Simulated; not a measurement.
**Choice of functional: AgCl**

```
Ag Cl
1.0
     0.00000    2.77266    2.77266
     2.77266    0.00000    2.77266
     2.77266    2.77266    0.00000
Ag Cl
1 1
Direct
  0.00000 0.00000 0.00000
  0.50000 0.50000 0.50000
```

Atoms are numbered in the order listed.

Structure from Materials Project entry mp-22922 (possibly hypothetical), not relaxed further.

One fixed cell is solved with several functionals by full-potential LAPW, scalar-relativistically. A positive pressure means that the functional wants a larger cell.

Numerical set-up: a Γ-centred 9×9×9 k mesh, Fermi–Dirac smearing of 0.01 eV, basis error target 0.5 meV/atom, no spin polarisation.

One of the runs gave P (GPa) = -2.62, gap over the k mesh and a high-symmetry path (eV) = 0.73, lowest level at Γ above −25 eV, from the valence-band top or, without a gap, the Fermi level (eV) = -15.14. Which setting was it?
A. r²SCAN
B. PBEsol
C. LDA
D. PBE

B. The full set:
| setting | P (GPa) | gap over the k mesh and a high-symmetry path (eV) | lowest level at Γ above −25 eV, from the valence-band top or, without a gap, the Fermi level (eV) |
| --- | --- | --- | --- |
| r²SCAN | 0.00 | 1.48 | -15.78 |
| LDA | -5.55 | 0.62 | -15.08 |
| PBEsol | -2.62 | 0.73 | -15.14 |
| PBE | 1.64 | 0.91 | -15.15 |

Cost: 4 timed runs behind this (inputs of 2 atoms) took 10 to 15 s of wall time each, on one thread of Intel Xeon Platinum 8259CL (Skylake/Cascade Lake), where recorded. Some hosts were shared, so the times are rough. The program was a development build.
